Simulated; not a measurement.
## Br on a Te site in Te2Mo

These are results of an electronic-structure code, DFT PBE, scalar-relativistic, plane waves, PAW, not measurements. Settings: 420 eV cutoff, 2×2×2 k-mesh, shifted by half a step, Gaussian smearing of 0.01 eV, collinear spin in charge 0 alone.

Host crystal, relaxed:

```
Te Mo
1.0
     3.55666    0.00000    0.00000
    -1.77833    3.08016    0.00000
     0.00000    0.00000   15.33161
Te Mo
4 2
Direct
  0.33333 0.66667 0.63207
  0.66667 0.33333 0.13207
  0.66667 0.33333 0.36793
  0.33333 0.66667 0.86793
  0.33333 0.66667 0.25000
  0.66667 0.33333 0.75000
```

Supercell of 66 atoms, rows in host cell vectors: -2 1 0; -3 -4 0; 0 0 1. Atoms relax at the host's cell from a start displaced at random by 0.06 Å near the defect, so other minima may exist. The cell is small, so energies carry finite-size errors of tenths of an eV. The host's Kohn–Sham gap is 0.97 eV. Atoms are taken from and returned to the elements' standard states. Charged cells are corrected for image charges with the computed static dielectric tensor (mean 15.4) and aligned with the host's potential at far atoms (alignment terms reach 0.01 eV; the program doubts the alignment in some charges, where it is up to 0.01 eV). No band-filling term is added, and the Fermi level counts from the host's valence band top.

Spin-orbit coupling is left out, which matters for the bands and energies of heavy elements.

Defect: Br on a Te site at (0.333, 0.667, 0.632) of the host cell.

Q: What is the formation energy of the neutral defect?

A: 0.80 eV.

Q: Does the neutral defect carry a moment, and how do its surroundings relax?

A: It changes the cell's moment by 0.99 μB. The nearest neighbours before are 3 Mo at 2.74 Å; after relaxation the atoms near the site are 3 Mo at 2.62 Å; the largest move is 0.16 Å.

Q: Charges +1, 0 were computed. Which is stable where in the gap?

A: Among the charges computed the stable one is +1 at the valence band top, changing to 0 at 0.76 eV. In charge 0 the cell has partly filled bands: a level of the defect may be part filled, the carrier may sit in the host's bands, or levels may cross between the k points, so transitions that involve it are doubtful. Levels between neighbouring charges: (+1/0) 0.76 eV.

Cost: 3 runs of about 4.9 core-hours in all, on Intel Xeon 6975P-C (Granite Rapids) (shared hosts).